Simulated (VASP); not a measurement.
# TiNi (Pm-3m) in VASP: notebook

Runs on TiNi. Level: PBE+U. Tasks: density of states.

All numbers are computed with VASP 6.6.1; they aren't measurements. Logs are shortened: lines on timing, memory, paths and dates and some standing lists are left out, and cuts for length are marked.

**1. Starting point**

Symmetry: Pm-3m, No. 221, cubic system. The conventional cell has a = 2.988 Å, b = 2.988 Å, c = 2.988 Å, α = 90.00°, β = 90.00°, γ = 90.00°. Ni (site symmetry m-3m) has 8 Ti at 2.59 Å as nearest neighbours. Ti (site symmetry m-3m) is surrounded by 8 Ni at 2.59 Å.

The cell comes from a database or a generator and needn't be the stable form of this composition.

**2. Density of states, PBE+U, collinear spin, antiferromagnetic start**

POSCAR

```
TiNi
1.0
    2.9880661300      0.0000000000      0.0000000000
    0.0000000000      2.9880661300      0.0000000000
    0.0000000000      0.0000000000      2.9880661300
Ni Ti
1 1
Direct
    0.0000000000      0.0000000000      0.0000000000
    0.5000000000      0.5000000000      0.5000000000
```

INCAR.step1

```
SYSTEM = TiNi
  PREC = Accurate
  ENCUT = 520
  EDIFF = 1E-7
  ISMEAR = -1
  SIGMA = 0.05
  LREAL = .FALSE.
  LASPH = .TRUE.
  NELM = 120
  ALGO = Normal
  ISIF = 2
  LWAVE = .FALSE.
  LCHARG = .TRUE.
  ISPIN = 2
  MAGMOM = 1 -1
  LMAXMIX = 4
  LDAU = .TRUE.
  LDAUTYPE = 2
  LDAUL = 2 2
  LDAUU = 4 4
  LDAUJ = 0 0
  LDAUPRINT = 1
  GGA = PE
  NBANDS = 22
```

KPOINTS.step1

```
Automatic mesh
0
G
  7 7 7
  0 0 0
```

INCAR.step2

```
SYSTEM = TiNi
  PREC = Accurate
  ENCUT = 520
  EDIFF = 1E-7
  ISMEAR = -5
  SIGMA = 0.05
  LREAL = .FALSE.
  LASPH = .TRUE.
  NELM = 120
  ALGO = Normal
  ISIF = 2
  LWAVE = .FALSE.
  LCHARG = .FALSE.
  ISPIN = 2
  MAGMOM = 1 -1
  LORBIT = 11
  LMAXMIX = 4
  LDAU = .TRUE.
  LDAUTYPE = 2
  LDAUL = 2 2
  LDAUU = 4 4
  LDAUJ = 0 0
  LDAUPRINT = 1
  GGA = PE
  NBANDS = 22
  NEDOS = 2001
  ICHARG = 11
```

KPOINTS.step2

```
Automatic mesh
0
G
  11 11 11
  0 0 0
```

Potentials or basis: VASP PAW PBE potentials, release 64 (Ni, Ti_sv).

Run with:

```bash
cat potpaw_PBE.64/Ni/POTCAR potpaw_PBE.64/Ti_sv/POTCAR > POTCAR
cp INCAR.step1 INCAR
cp KPOINTS.step1 KPOINTS
mpirun -np 1 vasp_std > vasp.out
cp INCAR.step2 INCAR
cp KPOINTS.step2 KPOINTS
mpirun -np 1 vasp_std > vasp.out
```

OUTCAR:

```text
SYSTEM = TiNi
   PREC = Accurate
   ENCUT = 520
   EDIFF = 1E-7
   ISMEAR = -5
   LREAL = .FALSE.
   LASPH = .TRUE.
   NELM = 120
   ISIF = 2
   ISPIN = 2
   LORBIT = 11
   GGA = PE
   ICHARG = 11

 ion  position               nearest neighbor table
   1  0.000  0.000  0.000-   2 2.59   2 2.59   2 2.59   2 2.59   2 2.59   2 2.59   2 2.59   2 2.59

   2  0.500  0.500  0.500-   1 2.59   1 2.59   1 2.59   1 2.59   1 2.59   1 2.59   1 2.59   1 2.59

  LATTYP: Found a simple cubic cell.
 ALAT       =     2.9880661300

  Lattice vectors:

 A1 = (   2.9880661300,   0.0000000000,   0.0000000000)
 A2 = (   0.0000000000,   2.9880661300,   0.0000000000)
 A3 = (   0.0000000000,   0.0000000000,   2.9880661300)

Analysis of symmetry for initial positions (statically):
=====================================================================
 Subroutine PRICEL returns:
 Original cell was already a primitive cell.

 Routine SETGRP: Setting up the symmetry group for a
 simple cubic supercell.

 Subroutine GETGRP returns: Found 48 space group operations
 (whereof 48 operations were pure point group operations)
 out of a pool of 48 trial point group operations.

The static configuration has the point symmetry O_h .

Analysis of symmetry for dynamics (positions and initial velocities):
=====================================================================
 Subroutine PRICEL returns:
 Original cell was already a primitive cell.

 Routine SETGRP: Setting up the symmetry group for a
 simple cubic supercell.

 Subroutine GETGRP returns: Found 48 space group operations
 (whereof 48 operations were pure point group operations)
 out of a pool of 48 trial point group operations.

The dynamic configuration has the point symmetry O_h .

Analysis of structural, dynamic, and magnetic symmetry:
=====================================================================
 Subroutine PRICEL returns:
 Original cell was already a primitive cell.
[... 209 lines left out ...]
  o =  0.1235  v =  0.0000  0.0000  0.0000  0.0000  0.0000  0.0000 -0.0000  0.0000  0.0000 -1.0000      0.0000  0.0000  0.0000  0.0000  0.0000  0.0000  0.0000  0.0000  0.0000  0.0000
  o =  0.1235  v =  0.0000  0.0000  0.0000  0.0000  0.0000  0.0000  0.0000  1.0000 -0.0000  0.0000      0.0000  0.0000  0.0000  0.0000  0.0000  0.0000  0.0000  0.0000  0.0000  0.0000
  o =  0.1975  v =  0.0000  0.9957 -0.0000  0.0922 -0.0000  0.0000  0.0000  0.0000  0.0000  0.0000      0.0000  0.0000  0.0000  0.0000  0.0000  0.0000  0.0000  0.0000  0.0000  0.0000
  o =  0.1975  v =  0.0000 -0.0922  0.0000  0.9957  0.0000  0.0000  0.0000  0.0000  0.0000  0.0000      0.0000  0.0000  0.0000  0.0000  0.0000  0.0000  0.0000  0.0000  0.0000  0.0000
  o =  0.1975  v =  1.0000  0.0000  0.0000  0.0000  0.0000  0.0000  0.0000  0.0000  0.0000  0.0000      0.0000  0.0000  0.0000  0.0000  0.0000  0.0000  0.0000  0.0000  0.0000  0.0000
  o =  0.1976  v =  0.0000  0.0000  0.0000  0.0000  0.0000  0.0000  0.9993 -0.0000  0.0363 -0.0000      0.0000  0.0000  0.0000  0.0000  0.0000  0.0000  0.0000  0.0000  0.0000  0.0000
  o =  0.1976  v =  0.0000  0.0000  0.0000  0.0000  0.0000  0.0000 -0.0363  0.0000  0.9993  0.0000      0.0000  0.0000  0.0000  0.0000  0.0000  0.0000  0.0000  0.0000  0.0000  0.0000
  o =  0.1976  v =  0.0000  0.0000  0.0000  0.0000  0.0000  1.0000  0.0000  0.0000  0.0000  0.0000      0.0000  0.0000  0.0000  0.0000  0.0000  0.0000  0.0000  0.0000  0.0000  0.0000

 number of electron      21.9999986 magnetization      -0.0005856

 Free energy of the ion-electron system (eV)
  ---------------------------------------------------
  ext. energy  EPLUGINS =         0.00000000
  ---------------------------------------------------
  free energy    TOTEN  =        -8.50605292 eV

  energy without entropy =       -8.50605292  energy(sigma->0) =       -8.50605292

 E-fermi :   9.7906     XC(G=0): -12.4960

 val. band max:        9.6868095621   @ k =   0.4545   0.3636   0.1818
 cond. band min:       9.7747041446   @ k =   0.3636   0.3636   0.1818
 fundamental gap:      0.0878945825
 Fermi energy:         9.7905924223

 spin component 1

 k-point     1 :       0.0000    0.0000    0.0000
  band No.  band energies     occupation
      1     -48.7136      1.00000
      2     -24.7559      1.00000
      3     -24.7559      1.00000
      4     -24.7559      1.00000
      5       1.8621      1.00000
      6       5.6449      1.00000
[... 1193 lines left out ...]
     21      27.7174      0.00000
     22      27.8622      0.00000

 [... further k-points ...]

------------------------ aborting loop because EDIFF is reached ----------------------------------------

  FORCE on cell =-STRESS in cart. coord.  units (eV):
  Direction    XX          YY          ZZ          XY          YZ          ZX
  --------------------------------------------------------------------------------------
  -------------------------------------------------------------------------------------
  Total        2.6201425      2.6201425      2.6201425     -0.0000000      0.0000000     -0.0000000
  in kB      157.3493245    157.3493245    157.3493245     -0.0000000      0.0000000     -0.0000000
  external PRESSURE =     157.3493245 kB  Pullay stress =       0.0000000 kB

 VOLUME and BASIS-vectors are now :
 -----------------------------------------------------------------------------
  energy-cutoff  :      520.00
  volume of cell :       26.68
      direct lattice vectors                 reciprocal lattice vectors
     2.988066130  0.000000000  0.000000000     0.334664615  0.000000000  0.000000000
     0.000000000  2.988066130  0.000000000     0.000000000  0.334664615  0.000000000
     0.000000000  0.000000000  2.988066130     0.000000000  0.000000000  0.334664615

 POSITION                                       TOTAL-FORCE (eV/Angst)
 -----------------------------------------------------------------------------------
      0.00000      0.00000      0.00000         0.000000      0.000000      0.000000
      1.49403      1.49403      1.49403         0.000000      0.000000      0.000000
 -----------------------------------------------------------------------------------
    total drift:                                0.000000      0.000000     -0.000000

  FREE ENERGIE OF THE ION-ELECTRON SYSTEM (eV)
  ---------------------------------------------------
  free  energy   TOTEN  =        -8.5060529216 eV

  energy  without entropy=       -8.5060529216  energy(sigma->0) =       -8.50605292

 total charge

# of ion       s       p       d       tot
------------------------------------------
    1        0.569   0.480   8.572   9.621
    2        2.261   6.187   1.639  10.087
--------------------------------------------------
tot          2.831   6.666  10.210  19.707

 magnetization (x)

# of ion       s       p       d       tot
------------------------------------------
    1        0.000  -0.000  -0.000  -0.000
    2       -0.000  -0.000  -0.000  -0.000
--------------------------------------------------
tot         -0.000  -0.000  -0.000  -0.001
```

OUTCAR.step1:

```text
SYSTEM = TiNi
   PREC = Accurate
   ENCUT = 520
   EDIFF = 1E-7
   ISMEAR = -1
   LREAL = .FALSE.
[... 1309 lines left out ...]
      0.00000      0.00000      0.00000         0.000000      0.000000      0.000000
      1.49403      1.49403      1.49403         0.000000      0.000000      0.000000
 -----------------------------------------------------------------------------------
    total drift:                                0.000000      0.000000     -0.000000

  FREE ENERGIE OF THE ION-ELECTRON SYSTEM (eV)
  ---------------------------------------------------
  free  energy   TOTEN  =        -8.5227280212 eV

  energy  without entropy=       -8.5050632698  energy(sigma->0) =       -8.51389565
```

It took 46 s on 1 thread of Intel Xeon Platinum 8375C at 2.90GHz (Ice Lake), shared host; peak memory 0.18 GiB.

What came out:

| Quantity | Value |
| --- | --- |
| Net moment | 0.00 μB per cell |
| Valence electrons inside the program's atomic spheres | Ni 9.62; Ti 10.09 |

Levels at points of the mesh, in eV from the Fermi level:
Spin up:
| k point | band 7 | band 8 | band 9 | band 10 | band 11 | band 12 | band 13 | band 14 | band 15 | band 16 |
| --- | --- | --- | --- | --- | --- | --- | --- | --- | --- | --- |
| (0.00, 0.00, 0.00) | -4.15 | -2.38 | -2.38 | -2.38 | 0.53 | 0.53 | 2.57 | 2.57 | 2.57 | 8.61 |
Spin down:
| k point | band 9 | band 10 | band 11 | band 12 | band 13 | band 14 |
| --- | --- | --- | --- | --- | --- | --- |
| (0.00, 0.00, 0.00) | -2.38 | -2.38 | 0.53 | 0.53 | 2.57 | 2.57 |

States per cell in windows of 1 eV (zero at the Fermi level; states under -8 eV left out):
| from (eV) | up | down | Ni1_d_up | Ni1_d_down | Ti2_d_down | Ti2_d_up | Ni1_p_down | Ni1_p_up |
| --- | --- | --- | --- | --- | --- | --- | --- | --- |
| -8.0 | 0.04 | 0.04 | 0.00 | 0.00 | 0.00 | 0.00 | 0.00 | 0.00 |
| -7.0 | 0.10 | 0.10 | 0.00 | 0.00 | 0.00 | 0.00 | 0.00 | 0.00 |
| -6.0 | 0.19 | 0.19 | 0.01 | 0.01 | 0.01 | 0.01 | 0.01 | 0.01 |
| -5.0 | 0.61 | 0.61 | 0.21 | 0.21 | 0.07 | 0.07 | 0.02 | 0.02 |
| -4.0 | 2.07 | 2.07 | 1.42 | 1.42 | 0.20 | 0.20 | 0.04 | 0.04 |
| -3.0 | 2.63 | 2.63 | 2.10 | 2.10 | 0.18 | 0.18 | 0.05 | 0.05 |
| -2.0 | 0.47 | 0.47 | 0.23 | 0.23 | 0.08 | 0.08 | 0.04 | 0.04 |
| -1.0 | 0.98 | 0.98 | 0.36 | 0.36 | 0.31 | 0.31 | 0.07 | 0.07 |
| 0.0 | 1.39 | 1.39 | 0.26 | 0.26 | 0.79 | 0.78 | 0.07 | 0.07 |
| 1.0 | 1.13 | 1.13 | 0.11 | 0.11 | 0.83 | 0.83 | 0.03 | 0.03 |
| 2.0 | 1.29 | 1.30 | 0.15 | 0.15 | 1.00 | 1.00 | 0.01 | 0.01 |
| 3.0 | 0.24 | 0.24 | 0.02 | 0.02 | 0.17 | 0.17 | 0.01 | 0.01 |
| 4.0 | 0.52 | 0.52 | 0.03 | 0.03 | 0.33 | 0.33 | 0.04 | 0.04 |
| 5.0 | 0.28 | 0.28 | 0.02 | 0.02 | 0.12 | 0.12 | 0.04 | 0.04 |
| 6.0 | 0.15 | 0.15 | 0.01 | 0.01 | 0.05 | 0.05 | 0.03 | 0.03 |
| 7.0 | 0.17 | 0.17 | 0.01 | 0.01 | 0.04 | 0.04 | 0.01 | 0.01 |

Eigenvalues of the final occupation matrices:
| site | spin | trace | eigenvalues |
| --- | --- | --- | --- |
| site 1 d | 1 | 4.29 | 0.86 0.86 0.86 0.86 0.86 |
| site 1 d | 2 | 4.29 | 0.86 0.86 0.86 0.86 0.86 |
| site 2 d | 1 | 0.84 | 0.12 0.12 0.20 0.20 0.20 |
| site 2 d | 2 | 0.84 | 0.12 0.12 0.20 0.20 0.20 |

Caveat: the U is typed as a test and isn't derived for this compound; tetrahedron occupations give inexact forces and stress in metals. The state reached can hang on the start; a lower one may exist.

(Continued in part 2 of 2.)
